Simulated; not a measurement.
KCSN: 14N nuclear quadrupole resonance

Cell: a computed structure from the Materials Project (it need not be an observed phase), taken as it stands.

Space group Pbcm (No. 57); a = 6.5156, b = 11.1390, c = 6.4798 Å.

| site | Wyckoff | site symmetry | x | y | z |
| --- | --- | --- | --- | --- | --- |
| K | 4d | ..m | 0.7722 | 0.8869 | 0.2500 |
| C | 4d | ..m | 0.2516 | 0.9854 | 0.2500 |
| S | 4d | ..m | 0.9005 | 0.6041 | 0.2500 |
| N | 4d | ..m | 0.3544 | 0.8973 | 0.2500 |

One atom of each set is listed.

Level of theory: DFT, PBE, plane waves and PAW, scalar-relativistic, 420 eV cutoff, Γ-centred 5×3×5 k-points, Fermi–Dirac smearing 0.02 eV.

14N: I = 1, Q = 20.44 mb (year-2017 value). Static lattice, zero field.

**Question.** The simulated lines lie at 0.0101, 1.92, 1.93 MHz. What are |C_Q|, η and |V_zz| at N?

**Answer.** For I = 1 the lines are ν± = (3/4)|C_Q|(1 ± η/3) and ν₀ = |C_Q|η/2. Here |C_Q| = 2.57 MHz, η = 0.01 and |V_zz| = 5.20 × 10²¹ V/m². The calculation gives V_zz negative; the lines don't show the sign. The site has 1 C at 1.19 Å; also 1 K at 2.72 Å.

At N V_zz points along its bond to C (within 2°).

The largest force is 0.6 eV/Å, so the atoms aren't at the calculated equilibrium and relaxing them would move these values.

Cost: the run behind this (16 atoms in its input) took 64 s of wall time on one thread of Arm Neoverse V1. Command: `dft run input.yaml --threads 1 --pin off --max-ram 2560MiB --backend cpu --events-out ev --progress --plain --runs-dir out`. The host was shared with other jobs. The program was a development build.
